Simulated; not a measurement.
# WO3 (P4/nmm): band structure with r2SCAN

Aim: the band structure of WO3 with r2SCAN.

All numbers are computed with an electronic-structure code; they aren't measurements. Logs are shortened: lines on timing, memory, paths and dates and some standing lists are left out, and cuts for length are marked.

## (1) Starting point

It takes space group P4/nmm (No. 129, tetragonal). Conventional cell: a = 5.303 Å, b = 5.303 Å, c = 3.935 Å, α = 90.00°, β = 90.00°, γ = 90.00°. W (site symmetry 4mm) has 5 O at 1.73 to 1.89 Å as nearest neighbours. O (site symmetry 4mm) has 1 W at 1.73 Å as nearest neighbours. O (site symmetry 2/m) has 2 W at 1.89 Å as nearest neighbours.

## (2) Band structure, r2SCAN

The input, input.yaml:

```yaml
crystal:
  lattice:
    - [5.3031, 0.0, 0.0]
    - [0.0, 5.3031, 0.0]
    - [0.0, 0.0, 3.9348]
  atoms:
    - { symbol: W, position: [0.0, 0.5, 0.0664] }
    - { symbol: W, position: [0.5, 0.0, 0.9336] }
    - { symbol: O, position: [0.0, 0.5, 0.506] }
    - { symbol: O, position: [0.5, 0.0, 0.494] }
    - { symbol: O, position: [0.25, 0.25, 0.0] }
    - { symbol: O, position: [0.75, 0.25, 0.0] }
    - { symbol: O, position: [0.75, 0.75, 0.0] }
    - { symbol: O, position: [0.25, 0.75, 0.0] }
hamiltonian:
  xc: r2scan
  pseudopotentials: { kind: paw }
kpoints:
  mp_grid: { grid: [5, 5, 7] }
  band_path:
    path:
      - [[0.0, 0.0, 0.0], [0.0, 0.5, 0.0], [0.5, 0.5, 0.0], [0.0, 0.0, 0.0], [0.0, 0.0, 0.5], [0.0, 0.5, 0.5], [0.5, 0.5, 0.5], [0.0, 0.0, 0.5]]
      - [[0.0, 0.5, 0.0], [0.0, 0.5, 0.5]]
      - [[0.5, 0.5, 0.0], [0.5, 0.5, 0.5]]
    npoints: 10
scf:
  occupations: { method: fermi_dirac, width: 0.05 }
  n_extra_bands: 20
output:
  forces: true
  stress: true
  eigenvalues: true
  fatbands: true
  write_density: true
  write_potential: true
  elf: true
  volumetric_format: npy
```

Potentials or basis: built-in PAW.

Launch:

```sh
> dft run input.yaml --threads 4 --pin off --max-ram 11264MiB --backend cpu --events-out ev --progress --plain --runs-dir out
```

The program printed:

```text
Warning: RAYON_NUM_THREADS=4 ignored (pool sized by the plan → 4); use --threads N
scf.n_extra_bands = 20 over 32 filled bands (N_el = 64.0): the run solves 52 bands
Engine: dft, aarch64-unknown-linux-gnu
Pseudopotentials: kind: paw
Pseudopotential: W, paw, valence charge 14, recommended cutoff 500 eV (meta_gga), W.paw
Pseudopotential: O, paw, valence charge 6, recommended cutoff 500 eV (meta_gga), O.paw
Functional definition: r2SCAN
  parameter k0 = 0.174
  parameter k1 = 0.065
  parameter a1 = 4.9479
  exchange = r2scan_x(k0 = k0, k1 = k1, a1 = a1)
  correlation = r2scan_c
Crystal: 8 atoms, lattice volume = 110.658 Å³
Basis set: ecut = 500 eV, 2803 PW (Γ), exchange–correlation on 160×160×120 points (64 copies of the dense FFT grid, shifted against one another)
Bands: 52, of which v1, the nominal top of the filled ones, is band 32 counted from 1 (31 counted from 0)
Symmetry: 16 space group operations
Space group: P4/nmm (ITA 129), of the structure as read, at distance tolerance 4.8e-5 Å
k-points: 24 of 175
Non-local potential: W, projectors of the file, l = 0: 3, l = 1: 2, l = 2: 2, l = 3: 1
Non-local potential: O, projectors of the file, l = 0: 2, l = 1: 2, l = 2: 1
PAW form: soft (Blöchl's): semilocal exchange-correlation on the pseudo side does not see the compensation charge
PAW frozen core: W, regenerated for the run's functional (the file was generated under x = pbe(κ = 0.804, μ = 0.2195149727645171), c = pbe(β = 0.06672455060314922))
PAW frozen core: O, regenerated for the run's functional (the file was generated under x = pbe(κ = 0.804, μ = 0.2195149727645171), c = pbe(β = 0.06672455060314922))
PAW one-centre angular grid: W, 590 points (default); XC on 160 Gauss nodes
PAW one-centre angular grid: O, 302 points (default); XC on 160 Gauss nodes
Initial density: superposition of atomic densities (neutral atoms: chi_scale 0, normalization atom), corrected by the library's trained network
Initial wavefunctions: pseudopotential atomic-orbital guess
Functional: x = r2scan, c = r2scan; τ floored in thin density (d = 2e-4 eV/Å³)
SCF iter   1: F=—  HF=-24208.846128 eV  |F-HF|=—  |Δ(HF+E_count)|=         —  Δρ=1.18e-2  dr2=1.85e-1  dr2_τ=6.40e-1  ethr=1.77e-3  ⟨swp⟩=6.0  Hψ=5490  notcnv=0  defer=45
preconditioner: auto → Resta (q_TF=auto, 2.490 Å⁻¹)  ε∞=3.0  [insulator: Δε(μ)=1.177 eV  Ē_g=17.341 eV  σ=0.050 eV  W_gap=1.00  n_scr=30 (ndim 8)  ℏωp=24.5 eV  f_vac=0.197  D(μ)=0.00/eV (n_scr^D=0)  ε∞_Penn≈3.0]
SCF iter   2: F=—  HF=-24208.913980 eV  |F-HF|=—  |Δ(HF+E_count)|=   6.79e-2  Δρ=6.74e-3  dr2=1.86e-2  dr2_τ=1.69e-2  ethr=2.89e-4  ⟨swp⟩=2.0  Hψ=2123  notcnv=0  defer=300
SCF iter   3: F=—  HF=-24208.913213 eV  |F-HF|=—  |Δ(HF+E_count)|=   7.67e-4  Δρ=2.96e-3  dr2=4.92e-3  dr2_τ=5.63e-4  ethr=2.90e-5  ⟨swp⟩=2.0  Hψ=1622  notcnv=0  defer=300
SCF iter   4: F=—  HF=-24208.913667 eV  |F-HF|=—  |Δ(HF+E_count)|=   4.55e-4  Δρ=1.11e-3  dr2=8.32e-4  dr2_τ=1.21e-4  ethr=7.68e-6  ⟨swp⟩=2.1  Hψ=1243  notcnv=0  defer=300
SCF iter   5: F=—  HF=-24208.913654 eV  |F-HF|=—  |Δ(HF+E_count)|=   1.35e-5  Δρ=2.05e-4  dr2=2.66e-5  dr2_τ=6.74e-6  ethr=1.30e-6  ⟨swp⟩=2.0  Hψ=1368  notcnv=0  defer=300
SCF iter   6: F=—  HF=-24208.913675 eV  |F-HF|=—  |Δ(HF+E_count)|=   2.12e-5  Δρ=7.02e-5  dr2=5.26e-6  dr2_τ=5.29e-7  ethr=4.16e-8  ⟨swp⟩=2.3  Hψ=1667  notcnv=0  defer=300
SCF iter   7: F=—  HF=-24208.913677 eV  |F-HF|=—  |Δ(HF+E_count)|=   1.75e-6  Δρ=1.42e-5  dr2=1.81e-7  dr2_τ=3.22e-8  ethr=8.21e-9  ⟨swp⟩=3.0  Hψ=1761  notcnv=0  defer=300
SCF iter   8: F=-24208.913677 eV  HF=-24208.913677 eV  |F-HF|=4.46e-9  |Δ(HF+E_count)|=   1.66e-7  Δρ=3.51e-6  dr2=1.53e-8  dr2_τ=5.84e-10  ethr=1.56e-10  ⟨swp⟩=15.2  Hψ=9185  notcnv=0
SCF 1 converged in 8 iterations: F = -24208.913677 eV  dr2 = 1.53e-8
NSCF: frozen V_eff on 93 k-points
SCF converged after 8 iterations
Free energy (F): -24208.913677 eV
Harris-Foulkes:  -24208.913677 eV  (|F-HF|=4.46e-9)
Internal energy: -24208.913671 eV  (E = F + TS)
E sigma→0 (E₀):  -24208.913674 eV
Entropy (-TS):   -0.000006 eV (-0.001 meV/atom)
Fermi energy:    6.275222 eV
--- Per-component energies (eV) ---
  E_band       = -764.959378
  E_kinetic    = 1949.684692
  E_local      = -5466.206129  (includes V_loc(G=0)·N_el)
  E_nonlocal   = 280.643389
  E_hartree    = 2016.815257
  E_xc         = -932.635352
  E_vxc        = -1145.506980  (∫ρ·V_xc dr)
  E_paw        = -18144.139822  (= ΣΔE_a)
  E_vpaw       = -484.838640  (= ΣTr[D̂ρ^β])
  E_aug_tail   = 0.005985  (compensation charges beyond the density's cutoff)
  E_vtau       = 67.627184  (kinetic-family band-sum trace: ∫τ·v_τ [+ j·A + Jᵃ·Aᵃ] dr)
  E_ewald      = -3911.714148
  E_core_change = -1.367543  (= ΣΔE_core)
  E_smearing   = -0.000006  (= −TS)
  E_closure    = -0.000000  (closes the sum)
  Σ components = -24208.913677   (vs F -24208.913677, Δ=0.00e0)
--- Forces (eV/Å), atoms counted from 1 ---
  atom   1  W      0.00000000     0.00000000    -0.34509182
  atom   2  W      0.00000000     0.00000000     0.34509182
  atom   3  O      0.00000000     0.00000000     0.52618828
  atom   4  O      0.00000000     0.00000000    -0.52618828
  atom   5  O      0.00000000    -0.00000000     0.00000000
  atom   6  O      0.00000000    -0.00000000    -0.00000000
  atom   7  O      0.00000000     0.00000000     0.00000000
  atom   8  O      0.00000000     0.00000000     0.00000000
  max |Σ_I F_I| component: 2.68e-29 eV/Å
--- Stress (GPa, compression-positive) ---
        0.904357       0.000000       0.000000
        0.000000       0.904357       0.000000
        0.000000       0.000000       4.164012
  P = ⅓ Tr σ = 1.9909 GPa (19.909 kbar)
--- Band table (eV; the first three rows and the last of 24) ---
  k-point 0: bands = ["-70.8643", "-70.8636", "-34.5744", "-34.5700", "-34.4738", "-34.4738", "-34.3895", "-34.3895", "-13.7888", "-13.1029", "-12.9944", "-12.9032", "-11.7510", "-11.7510", "-1.6522", "-1.2420", "0.0517", "1.6135", "1.6135", "2.4127", "2.7275", "2.7275", "2.8361", "2.8361", "3.0334", "4.0744", "4.0744", "4.1290", "4.5048", "4.6044", "4.6044", "5.7909", "6.7443", "7.7408", "7.7408", "11.1404", "11.1684", "11.1684", "11.6067", "11.6649", "12.6530", "13.0641", "16.5702", "18.7713", "18.7713", "18.8156", "20.4754", "20.5661", "20.6577", "20.8193", "21.4826", "23.5605"]
  k-point 1: bands = ["-70.8642", "-70.8636", "-34.5846", "-34.5800", "-34.4733", "-34.4733", "-34.3891", "-34.3891", "-13.7179", "-12.9916", "-12.9242", "-12.7923", "-11.7479", "-11.7479", "-1.6518", "-1.2444", "0.0670", "1.1458", "1.1458", "1.6380", "2.2143", "2.6472", "2.6472", "2.9782", "2.9782", "3.8711", "4.2892", "4.2892", "4.4612", "4.6056", "4.6056", "5.7924", "6.7470", "8.2111", "8.2111", "11.2499", "11.2499", "11.6056", "11.6644", "12.0281", "13.0547", "14.0942", "16.2269", "18.8032", "18.9580", "18.9580", "19.7047", "20.8923", "20.8951", "20.9483", "21.8040", "23.4146"]
  k-point 2: bands = ["-70.8642", "-70.8635", "-34.6072", "-34.6023", "-34.4721", "-34.4721", "-34.3881", "-34.3881", "-13.6016", "-12.9853", "-12.4982", "-12.4573", "-11.7408", "-11.7408", "-1.6509", "-1.2597", "0.1017", "0.1422", "0.5057", "0.5057", "0.5444", "2.3806", "2.3806", "2.9509", "2.9509", "3.5950", "4.3654", "4.5871", "4.5871", "4.9225", "4.9225", "5.7959", "6.7526", "9.1789", "9.1789", "11.4995", "11.4995", "11.6029", "11.6630", "13.2437", "14.3295", "15.6064", "16.1523", "18.4983", "18.7872", "19.4679", "19.4679", "21.2649", "21.4874", "21.7104", "21.8893", "23.0077"]
  k-point 23: bands = ["-70.8638", "-70.8637", "-34.6230", "-34.6225", "-34.4754", "-34.4674", "-34.3915", "-34.3834", "-13.2465", "-13.1169", "-12.1156", "-12.1086", "-11.9338", "-11.7698", "-1.4955", "-1.1758", "-0.7961", "-0.7372", "0.0799", "0.1946", "1.7770", "1.8753", "2.1863", "2.2804", "2.7992", "3.3561", "3.7645", "3.8934", "4.1375", "4.2024", "5.2640", "5.3234", "9.9247", "9.9530", "10.0702", "10.3013", "11.5240", "11.7763", "13.0597", "13.7320", "16.1791", "16.2900", "17.4197", "17.8132", "18.7503", "18.9931", "19.0534", "19.1628", "21.3569", "21.5689", "21.9346", "22.1727"]
```

rho_z.tsv:

```text
# z_ang	rho[e/angstrom^3]
# format = dft-planar-average/11
# lattice	5.303100000	0.000000000	0.000000000
# lattice	0.000000000	5.303100000	0.000000000
# lattice	0.000000000	0.000000000	3.934800000
# sites	8
# site	74	0.000000000	2.651550000	0.261270720
# site	74	2.651550000	0.000000000	3.673529280
# site	8	0.000000000	2.651550000	1.991008800
# site	8	2.651550000	0.000000000	1.943791200
# site	8	1.325775000	1.325775000	0.000000000
# site	8	3.977325000	1.325775000	0.000000000
# site	8	3.977325000	3.977325000	0.000000000
# site	8	1.325775000	3.977325000	0.000000000
0.000000	1.603349e0
0.131160	1.523852e0
0.262320	1.309042e0
0.393480	1.025468e0
0.524640	7.500765e-1
0.655800	5.261037e-1
[... 22 lines left out ...]
3.672480	1.309042e0
3.803640	1.523852e0
```

It took 14 s on 4 threads of Arm Neoverse V2, shared host; peak memory 0.8 GiB.

What came out:

| Quantity | Value |
| --- | --- |
| Free energy | -24208.9137 eV |
| Pressure | 2.0 GPa |
| Largest force | 0.526 eV/Å |
| Band gap on the k mesh | 0.95 eV, indirect (least direct gap 0.95 eV) |
| Band gap along the path | 0.95 eV, indirect (least direct gap 0.95 eV) |

Forces on the atoms (eV/Å):
```
W    0.000  0.000 -0.345
W    0.000  0.000  0.345
O    0.000  0.000  0.526
O    0.000  0.000 -0.526
O    0.000  0.000  0.000
O    0.000  0.000  0.000
O    0.000  0.000  0.000
O    0.000  0.000  0.000
```

Stress tensor (GPa, compression positive):
```
0.90 0.00 0.00
0.00 0.90 0.00
0.00 0.00 4.16
```

Levels at the corners of the path, in eV from the valence-band top:
```
point  band 28  band 29  band 30  band 31  band 32  band 33  band 34  band 35  band 36  band 37
    Γ    -1.67    -1.29    -1.19    -1.19    -0.01     0.95     1.94     1.94     5.34     5.37
    X    -2.07    -2.06    -2.06    -0.83    -0.83     3.51     3.51     3.83     3.83     3.88
    M    -2.08    -1.71    -1.71    -1.54    -1.54     2.08     2.08     4.42     4.42     5.33
    Γ    -1.67    -1.29    -1.19    -1.19    -0.01     0.95     1.94     1.94     5.34     5.37
    Z    -1.20    -1.20    -0.39    -0.39     0.00     0.96     4.23     4.23     5.80     5.86
    R    -1.02    -0.91    -0.91    -0.70    -0.70     3.78     3.78     4.91     4.91     5.03
    A    -2.07    -1.91    -1.91    -0.42    -0.42     4.25     4.25     4.42     4.42     6.03
    Z    -1.20    -1.20    -0.39    -0.39     0.00     0.96     4.23     4.23     5.80     5.86
    X    -2.07    -2.06    -2.06    -0.83    -0.83     3.51     3.51     3.83     3.83     3.88
    R    -1.02    -0.91    -0.91    -0.70    -0.70     3.78     3.78     4.91     4.91     5.03
    M    -2.08    -1.71    -1.71    -1.54    -1.54     2.08     2.08     4.42     4.42     5.33
    A    -2.07    -1.91    -1.91    -0.42    -0.42     4.25     4.25     4.42     4.42     6.03
```

Caveat: spin-orbit coupling is left out, which moves the levels of the heavy elements; the cell was measured hot, at 1200 K; the PAW data sets come from PBE, with cores solved anew for the run's functional, which leaves a small shift of forces and pressure. r2SCAN opens gaps a little over a GGA but as a rule still falls short of measured ones.
